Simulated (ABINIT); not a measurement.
# SiC (Moissanite 3C): band structure with AM05

**What was measured.**

“Insight into the structural, elastic and electronic properties of a new orthorhombic 6O-SiC polytype”, 2020, pmc:7200658 quotes, for a bulk crystal of SiC: band gap 2.4 eV (indirect).

The system is SiC (Moissanite 3C).

```
Si C
1.0
     0.00000    2.17900    2.17900
     2.17900    0.00000    2.17900
     2.17900    2.17900    0.00000
Si C
1 1
Direct
  0.00000 0.00000 0.00000
  0.75000 0.75000 0.75000
```

* Program: ABINIT 10.8.3 (patched build)
* Task: band structure
* Functional: AM05
* Potentials or basis: JTH PAW PBE v2.0
* Cutoff: 544 eV
* k mesh: 10 × 10 × 10
* Occupations: fermi-dirac, width 0.05 eV
* Spin: no spin polarisation
* Fine-grid cutoff: 1088.46 eV
* Exchange and correlation inside the PAW spheres: full angular mesh (pawxcdev 0, this build's default; the released program takes 1)

```json
{"Pressure": "-1.1 GPa", "Band gap on the k mesh": "1.24 eV, indirect (least direct gap 4.48 eV)", "Band gap along the path": "1.24 eV, indirect (least direct gap 4.48 eV)", "Valence electrons inside the program's atomic spheres": "Si 1.69; C 2.55"}
```

Levels at the corners of the path, in eV from the valence-band top:
```tsv
point	band 2	band 3	band 4	band 5	band 6	band 7
Γ	0.00	0.00	0.00	6.19	7.21	7.21
X	-7.85	-3.24	-3.24	1.24	4.23	14.03
W	-7.06	-5.07	-4.78	5.15	9.39	9.43
K	-7.32	-5.63	-2.64	3.01	7.71	11.82
Γ	0.00	0.00	0.00	6.19	7.21	7.21
L	-8.62	-1.07	-1.07	5.41	7.15	7.15
U	-7.32	-5.63	-2.64	3.01	7.71	11.82
W	-7.06	-5.07	-4.78	5.15	9.39	9.43
L	-8.62	-1.07	-1.07	5.41	7.15	7.15
K	-7.32	-5.63	-2.64	3.01	7.71	11.82
```

Wall time 26 s on 1 thread of Arm Neoverse V2 (shared host), peak memory 0.11 GiB.

A measured gap of SiC is 2.4 eV (indirect; quoted in “Insight into the structural, elastic and electronic properties of a new orthorhombic 6O-SiC polytype”, 2020, pmc:7200658); the calculated 1.24 eV misses it by -1.16 eV. The value is that of AM05, without temperature or zero-point motion. Semilocal functionals fall short of measured gaps as a rule.

Caveat: the PAW data sets were made with another functional, which shifts forces and pressure a little.
